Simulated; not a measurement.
Sensitivity of the gradients in Ga2Se3 to the input

This input was run with an electronic-structure code:

```yaml
crystal:
  lattice:
    - [3.33, -5.825, 0.0]
    - [3.33, 5.825, 0.0]
    - [-2.07131, 0.0, 6.32971]
  atoms:
    - { symbol: Ga, position: [0.2131, 0.7267, 0.9967] }
    - { symbol: Ga, position: [0.7267, 0.2131, 0.4967] }
    - { symbol: Ga, position: [0.5798, 0.4202, 0.0] }
    - { symbol: Ga, position: [0.4202, 0.5798, 0.5] }
    - { symbol: Se, position: [0.6161, 0.1017, 0.1073] }
    - { symbol: Se, position: [0.1017, 0.6161, 0.6073] }
    - { symbol: Se, position: [0.2504, 0.414, 0.1116] }
    - { symbol: Se, position: [0.414, 0.2504, 0.6116] }
    - { symbol: Se, position: [0.9481, 0.7895, 0.1368] }
    - { symbol: Se, position: [0.7895, 0.9481, 0.6368] }
kpoints:
  mp_grid: { grid: [12, 12, 10] }
scf:
  occupations: { method: fermi_dirac, width: 0.02 }
hamiltonian:
  xc: pbe
  pseudopotentials: { kind: paw }
output:
  forces: true
  stress: true
  populations: true
  efg: { quadrupole_moments_barn: { Ga: 0.107 }, contact_densities: true }
basis:
  ecutwfc: "14.7 Ry"
```

It converged. Of its output the block on the nuclei alone is shown, without the SCF iterations, energies, forces and stress (one atom of each set):

```
--- PAW observables at the nuclei: V_zz in 10²¹ V/m², potentials from the cell's mean, atoms counted from 1 ---
  atom   1  Ga V_zz =    -5.623331   η = 0.1727   by run symmetry: allowed   C_q = -14.5490 MHz
            electrostatic potential = -4113.528897 V   contact ρ = 187444.467963 e/Å³
  atom   3  Ga V_zz =    -5.036560   η = 0.2086   by run symmetry: allowed   C_q = -13.0308 MHz
            electrostatic potential = -4113.525421 V   contact ρ = 187444.234967 e/Å³
  atom   5  Se V_zz =   -19.124985   η = 0.0465   by run symmetry: allowed
            electrostatic potential = -4700.064523 V   contact ρ = 262901.324641 e/Å³
  atom   7  Se V_zz =   -17.006258   η = 0.0627   by run symmetry: allowed
            electrostatic potential = -4700.027802 V   contact ρ = 262901.404324 e/Å³
  atom   9  Se V_zz =   -34.347000   η = 0.4064   by run symmetry: allowed
            electrostatic potential = -4700.819604 V   contact ρ = 262901.853214 e/Å³
```

Problem. Can these gradients be trusted, and how do they compare with a run on standard settings?

Solution. Not as converged values. Against the standard input the change is `basis.ecutwfc`: not typed → 14.7 Ry; `kpoints.mp_grid.grid`: [8, 8, 7] → [12, 12, 10]. A site carries the number of its first atom; V_zz in 10²¹ V/m².

| site | V_zz standard | η standard | V_zz here | η here |
| --- | --- | --- | --- | --- |
| Ga1 | -5.53 | 0.19 | -5.62 | 0.17 |
| Ga3 | -5.08 | 0.19 | -5.04 | 0.21 |
| Se5 | -18.99 | 0.06 | -19.12 | 0.05 |
| Se7 | -16.88 | 0.07 | -17.01 | 0.06 |
| Se9 | -32.8 | 0.44 | -34.3 | 0.41 |

The largest change of V_zz is on Se9, from -32.8 to -34.3. In per cent, |V_zz| changes by -1 to +2 on Ga, +1 to +5 on Se (all sites that start above 0.5). SCF iterations: 8 and 9. New warnings: cutoff below recommended. In the changed run the cutoff of 200 eV lies below the one recommended for these PAW files, so its values aren't converged ones.

On the reference run: The largest force is 0.5 eV/Å, so the atoms aren't at the calculated equilibrium and relaxing them would move these values.

Cost: of two timed runs behind this (inputs of 10 atoms), the shorter took 63 s of wall time and the longer 67 s, on 4 threads of AMD EPYC 9R14 (Zen 4). Launch command: `dft run input.yaml --threads 4 --pin off --max-ram 8192MiB --backend cpu --events-out ev --progress --plain --runs-dir out`. The hosts were shared with other jobs. The program was a development build.
